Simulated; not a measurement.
PdRh: the effect of functional

PdRh:

```xyz
2
Lattice="1.4063 0.8119 4.5834 -1.4063 0.8119 4.5834 0.0000 -1.6238 4.5834" Properties=species:S:1:pos:R:3 pbc="T T T"
Pd    0.0000    0.0000    0.0000
Rh    0.0000    0.0000    6.8751
```

The cell comes from a database or a generator and needn't be the stable form of this composition.

The cell isn't the ideal one: volume scaled by 1.06.

Alike in all runs:

| Quantity | Value |
| --- | --- |
| Program | unnamed code |
| Task | single point |
| Potentials or basis | built-in PAW |
| k mesh | 11 × 11 × 11 |
| Occupations | fermi-dirac, width 0.05 eV |
| Spin | no spin polarisation |

| functional | cutoff | pressure (GPa) |
| --- | --- | --- |
| LDA | 420 eV (not typed: the program's choice for these potentials) | -25.7 |
| PBEsol | 420 eV (not typed: the program's choice for these potentials) | -20.7 |
| r2SCAN | 500 eV (not typed: the program's choice for these potentials) | ? |

Q: What does the run with functional r2SCAN give?

A: Pressure -16.8 GPa.

Caveats: the PAW data sets come from PBE, with cores solved anew for the run's functional, which leaves a small shift of forces and pressure.

Runs at the PBE level aren't shown here.

Wall times with 2 atoms in the input: PBEsol single point, 3.3 s; LDA single point, 4.2 s; r2SCAN single point, 9.6 s. They ran on one thread of Intel Xeon at 2.3 GHz. Each time covers all that its run computed. The hosts were shared with other jobs. The program was a development build.
